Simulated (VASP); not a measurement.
A run of VASP 6.6.1 is set up as follows.

File run.py:

```python
from ase.calculators.vasp import Vasp
from ase.dft.bandgap import bandgap
from ase.io import read

atoms = read('TlCl.cif', primitive_cell=True, subtrans_included=False)
calc = Vasp(
    directory='calc',
    xc='pbe',
    pp='PBE',
    setups='minimal',
    prec='Accurate',
    encut=500,
    ediff=1e-06,
    ismear=0,
    sigma=0.05,
    lreal=False,
    lasph=True,
    nelm=60,
    algo='Normal',
    isif=2,
    lwave=False,
    lcharg=False,
    kpts=[7, 7, 7],
    gamma=True,
)
atoms.calc = calc

print('energy (eV):', atoms.get_potential_energy())
print('free energy (eV):', atoms.get_potential_energy(force_consistent=True))
print('forces (eV/A):')
print(atoms.get_forces())
print('stress (eV/A^3, Voigt):', atoms.get_stress())
print('Fermi level (eV):', calc.get_fermi_level())
gap, top, bottom = bandgap(calc)
print('band gap (eV):', gap, 'from (spin, k, band)', top, 'to', bottom)
```

Contents of TlCl.cif:

```cif
data_TlCl
_cell_length_a 3.83400000
_cell_length_b 3.83400000
_cell_length_c 3.83400000
_cell_angle_alpha 90.00000000
_cell_angle_beta 90.00000000
_cell_angle_gamma 90.00000000
_space_group_name_H-M_alt 'Pm-3m'
_space_group_name_Hall '-P 4 2 3'
_space_group_IT_number 221
loop_
_space_group_symop_operation_xyz
'x,y,z'
'-x,-y,-z'
'-y,x,z'
'y,-x,-z'
'-x,-y,z'
'x,y,-z'
'y,-x,z'
'-y,x,-z'
'x,-y,-z'
'-x,y,z'
'-y,-x,-z'
'y,x,z'
'-x,y,-z'
'x,-y,z'
'y,x,-z'
'-y,-x,z'
'z,x,y'
'-z,-x,-y'
'z,-y,x'
'-z,y,-x'
'z,-x,-y'
'-z,x,y'
'z,y,-x'
'-z,-y,x'
'-z,x,-y'
'z,-x,y'
'-z,-y,-x'
'z,y,x'
'-z,-x,y'
'z,x,-y'
'-z,y,x'
'z,-y,-x'
'y,z,x'
'-y,-z,-x'
'x,z,-y'
'-x,-z,y'
'-y,z,-x'
'y,-z,x'
'-x,z,y'
'x,-z,-y'
'-y,-z,x'
'y,z,-x'
'-x,-z,-y'
'x,z,y'
'y,-z,-x'
'-y,z,x'
'x,-z,y'
'-x,z,-y'
loop_
_atom_site_label
_atom_site_type_symbol
_atom_site_symmetry_multiplicity
_atom_site_Wyckoff_symbol
_atom_site_fract_x
_atom_site_fract_y
_atom_site_fract_z
_atom_site_occupancy
Tl1 Tl 1 a 0.0000000000 0.0000000000 0.0000000000 1
Cl1 Cl 1 b 0.5000000000 0.5000000000 0.5000000000 1
```

Potentials or basis: VASP PAW PBE potentials, release 64 (Tl, Cl).

Run with:

```bash
$ python run.py
```

(1) Estimate the band gap on the k mesh.

(2) Predict the pressure.

Answers

(1) 2.54 eV, direct.

(2) 0.6 GPa.

Caveat: spin-orbit coupling is left out, which as a rule narrows the gap of such compounds by several tenths of an eV; an odd mesh through Γ misses points on the zone boundary, where band edges often lie.

Run time: the PBE single point behind this (2 atoms in its input) took 8.2 s of wall time on one MPI rank of Intel Xeon Platinum 8488C (Sapphire Rapids). The host was shared with other jobs.
